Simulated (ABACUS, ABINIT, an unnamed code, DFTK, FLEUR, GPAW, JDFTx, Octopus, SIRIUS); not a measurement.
MnSe: 10 runs at one level of theory

```
Se Mn
1.0
     0.00000    2.91000    2.91000
     2.91000    0.00000    2.91000
     2.91000    2.91000    0.00000
Se Mn
1 1
Cartesian
  4.3650 4.3650 4.3650
  0.0000 0.0000 0.0000
```

Alike in all runs: task single point; functional PBEsol; k mesh 8 × 8 × 8; occupations fermi-dirac, width 0.05 eV; collinear spin, ferromagnetic start; no spin-orbit coupling. Pressure is positive in compression and, in plane waves, holds the error of the finite cutoff.

| program and potentials | plane-wave cutoff (eV) | notes | band gap (eV) | pressure (GPa) | net moment per atom (μB) |
| --- | --- | --- | --- | --- | --- |
| SIRIUS, PseudoDojo 0.4.1 PBEsol standard (scalar relativistic) | 1307 | 15.5 valence electrons an atom on average | no gap | -0.04 | 2.45 |
| GPAW, PAW data sets generated for this functional | 600 | 10.5 valence electrons an atom on average | ? | ? | ? |
| ABACUS, PseudoDojo NC SR 0.4.1 PBEsol standard, plane waves | 1320 | 15.5 valence electrons an atom on average | no gap | -0.04 | 2.45 |
| ABINIT, PseudoDojo NC SR PBEsol v0.4.1 standard | 1306 | 15.5 valence electrons an atom on average | no gap | -0.04 | 2.45 |
| unnamed code, all-electron LAPW, scalar-relativistic | - | - | no gap | -0.30 | 2.44 |
| FLEUR, all-electron, FLAPW | - | - | no gap | - | 2.44 |
| SIRIUS, all-electron FP-LAPW, apw+lo standard | - | - | no gap | - | 2.43 |
| DFTK, PseudoDojo SR PBEsol 0.4.1 standard (PBEsol) | 1306 | 15.5 valence electrons an atom on average | no gap | -0.04 | 2.45 |
| JDFTx, PseudoDojo-SR-PBEsol-0.4.1-standard with smoothed tails | 1306 | 15.5 valence electrons an atom on average | no gap | -0.04 | 2.45 |
| Octopus, pseudodojo_pbesol (PseudoDojo 0.4, PBEsol) | - | 15.5 valence electrons an atom on average | no gap | - | 2.45 |

Question: Estimate from the other rows what the run with GPAW, PAW data sets generated for this functional gave.

Answer: No band gap; pressure -0.13 GPa; net moment per atom 2.43 μB. The other rows, which needn't bracket it: pressure -0.30 to -0.04; net moment per atom 2.43 to 2.45.

Timing (inputs of 2 atoms): PBEsol single point in the unnamed code, 22 s on 2 threads. Each time covers all that its run computed. The hosts were shared with other jobs. The unnamed code was a development build.
